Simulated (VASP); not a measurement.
MgB2H8:

```
Mg B H
1.0
     5.64911    0.00000    0.00000
     0.00000    5.64911    0.00000
     0.00000    0.00000    6.04082
Mg B H
2 4 16
Cartesian
  2.8246 2.8246 3.0186
  0.0000 0.0000 6.0390
  1.3524 4.2967 4.4950
  4.2967 1.3524 4.4950
  4.1770 4.1770 1.4745
  1.4722 1.4722 1.4745
  0.2274 3.9521 4.8508
  5.4217 1.6970 4.8508
  3.0520 4.5216 1.8304
  2.5971 1.1276 1.8304
  1.6970 5.4217 4.8508
  3.9521 0.2274 4.8508
  4.5216 3.0520 1.8304
  1.1276 2.5971 1.8304
  2.1446 3.5045 4.9743
  3.5045 2.1446 4.9743
  4.9692 4.9692 1.9539
  0.6799 0.6799 1.9539
  1.3190 4.3301 3.2855
  4.3301 1.3190 3.2855
  4.1436 4.1436 0.2651
  1.5055 1.5055 0.2651
```

The cell comes from a database or a generator and needn't be the stable form of this composition.

Base run:

* Program: VASP 6.6.1
* Functional: PBE
* Potentials or basis: VASP PAW PBE potentials, release 64 (Mg, B, H)
* Cutoff: 520 eV
* k mesh: 5 × 5 × 5
* Occupations: fermi-dirac, width 0.02 eV
* Spin: no spin polarisation

Its results: band gap on the k mesh 5.64 eV, indirect (least direct gap 5.70 eV); pressure -0.2 GPa; largest force 0.210 eV/Å.

Q: The run is repeated on the same cell with these changes: functional from PBE to r2SCAN; further incar settings from LREAL = Auto; ALGO = Fast; EDIFF = 1e-08; NBANDS = 33 to LREAL = Auto; ALGO = Normal; EDIFF = 1e-08; NBANDS = 33. What comes out?

A: Band gap on the k mesh 6.03 eV, indirect (least direct gap 6.09 eV); pressure -1.6 GPa; largest force 0.197 eV/Å.

Caveats: an odd mesh through Γ misses points on the zone boundary, where band edges often lie; the PAW data sets were made with another functional, which shifts forces and pressure a little (some runs).

Run times: of two timed runs behind this (inputs of 22 atoms), the shorter needed 4 min of wall time and the longer 12 min, on one MPI rank of Intel Xeon Platinum 8375C (Ice Lake). Launch command: `mpirun -np 1 vasp_std > vasp.out`. The hosts were shared with other jobs.
